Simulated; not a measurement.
## Course of a relaxation: BPd₂

The cell of BPd₂ is invented: random cell by space group and Wyckoff sites (P6/mmm, No. 191). Its size is a rough estimate.

```cif
data_structure
_symmetry_space_group_name_H-M 'P 1'
_symmetry_Int_Tables_number 1
_cell_length_a 3.6384
_cell_length_b 3.6384
_cell_length_c 6.6528
_cell_angle_alpha 90.000
_cell_angle_beta 90.000
_cell_angle_gamma 120.000
_cell_volume 76.27
loop_
_atom_site_label
_atom_site_type_symbol
_atom_site_fract_x
_atom_site_fract_y
_atom_site_fract_z
_atom_site_occupancy
B1 B 0.00000 0.00000 0.40314 1
B2 B 0.00000 0.00000 0.59686 1
Pd1 Pd 0.33333 0.66667 0.50000 1
Pd2 Pd 0.66667 0.33333 0.50000 1
Pd3 Pd 0.33333 0.66667 0.00000 1
Pd4 Pd 0.66667 0.33333 0.00000 1
```

The calculation used an electronic-structure code, DFT PBE, scalar-relativistic, plane waves, PAW. Cutoff 420 eV, Gaussian smearing, Γ-centred meshes. Cell and atoms relax first on a coarse mesh and then on a finer one. In between, the cell is made exact in the group found at 0.06 Å. In metals the finer mesh still leaves noise of several meV/atom or more. The steps can't lower the symmetry of their start. No spin polarisation in the relaxation; trial moments died out in a coarse test.

Steps on the 6×6×4 mesh (6 atoms, 13 steps). The free energy counts from the last step; some steps are skipped; the plane-wave basis is renewed at times, which shifts energy and pressure.

```csv
step,ΔF (meV/atom),V (Å³/atom),P (GPa),largest force component (eV/Å)
1,2260.9,12.71,111.19,15.844
2,1135.8,13.97,54.88,7.709
4,266.8,14.78,8.80,1.929
5,124.8,14.51,3.05,1.198
6,48.5,14.06,2.13,0.883
8,36.1,13.94,0.25,0.096
9,35.9,14.01,-0.22,0.004
10,5.2,14.01,3.33,0.007
12,0.2,14.32,0.00,0.005
13,0.0,14.32,-0.03,0.005
```

The relaxed structure, after a last relaxation on the converged mesh:

```cif
data_structure
_symmetry_space_group_name_H-M 'P6/mmm'
_symmetry_Int_Tables_number 191
_cell_length_a 4.3308
_cell_length_b 4.3308
_cell_length_c 5.2742
_cell_angle_alpha 90.000
_cell_angle_beta 90.000
_cell_angle_gamma 120.000
_cell_volume 85.67
loop_
_atom_site_label
_atom_site_type_symbol
_atom_site_symmetry_multiplicity
_atom_site_Wyckoff_symbol
_atom_site_fract_x
_atom_site_fract_y
_atom_site_fract_z
_atom_site_occupancy
B1 B 2 e 0.00000 0.00000 0.34332 1
Pd1 Pd 2 d 0.33333 0.66667 0.50000 1
Pd2 Pd 2 c 0.33333 0.66667 0.00000 1
```

The symmetry stays P6/mmm (No. 191). The volume per atom grows by 12.3 %, from 12.7 to 14.3 Å³. The shortest distance goes from 1.29 Å (B–B) to 1.65 Å (B–B). The ratio c/a of the conventional cell changes by a factor of 0.67. The energy falls by about 2.3 eV/atom (the start's value is from the coarse mesh). B has 1 B at 1.65 Å, 6 Pd at 2.63 Å and 6 Pd at 3.09 Å; around Pd on its first site lie 5 Pd at 2.50–2.64 Å and 6 B at 2.63 Å; Pd on its second site has 5 Pd at 2.50–2.64 Å and 6 B at 3.09 Å.

| Item | Value |
| --- | --- |
| Volume per atom | 14.28 Å³ |
| Density | 8.67 g/cm³ |
| Formation energy | +0.90 eV/atom |
| Gap on the 12×12×8 mesh of the 6-atom cell | 0 eV (a metal) |

The zero of energy is the elements' standard structures at the same level; no fitted shifts are applied.

The last run used Gaussian smearing of 0.10 eV. Symmetry constrained the relaxation, so the result can be a saddle point. In all, the 3 runs took 4.1 min on 1 thread of Arm Neoverse N1, with other jobs on the host. Another cell of BPd2 relaxed alike, in Pnnm (a cell as deposited in COD), lies 1.18 eV/atom lower, so this cell isn't the stable form at this level.
